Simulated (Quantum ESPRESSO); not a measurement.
MnSe:

```
Se Mn
1.0
     0.00000    2.73429    2.73429
     2.73429    0.00000    2.73429
     2.73429    2.73429    0.00000
Se Mn
1 1
Direct
  0.50000 0.50000 0.50000
  0.00000 0.00000 0.00000
```

The cell is a database's computed one.

Base run:

| Quantity | Value |
| --- | --- |
| Program | Quantum ESPRESSO 7.5 |
| Functional | PBEsol |
| Potentials or basis | GBRV 1.5 PBEsol |
| Cutoff | 612 eV |
| Density cutoff | 4898 eV |
| k mesh | 8 × 8 × 8 |
| Occupations | fermi-dirac, width 0.05 eV |
| Spin | collinear spin, ferromagnetic start |
| Starting moments | [0.0, 4.0] μB |

Its results: band gap on the k mesh none (metal or under the smearing width); pressure -6.2 GPa; net moment 4.70 μB per cell; site moments Se +0.10; Mn +4.27 μB.

The run is repeated on the same cell with these changes: functional from PBEsol to LDA; potentials or basis from GBRV 1.5 PBEsol to GBRV 1.5 LDA. What comes out?

Band gap on the k mesh none (metal or under the smearing width); pressure -9.3 GPa; net moment 4.65 μB per cell; site moments Se +0.12; Mn +4.20 μB.

Caveats: a cell with one magnetic atom can't hold antiferromagnetic order, which such compounds often take; semilocal functionals often make such compounds metallic where correlation or magnetic order opens a gap, which also shifts bond lengths.

Wall times with 2 atoms in the input: PBEsol single point, 29 s; LDA band structure, 55 s. They ran on 2 MPI ranks of Intel Xeon Platinum 8488C (Sapphire Rapids). This isn't a like-for-like benchmark. The hosts were shared with other jobs.
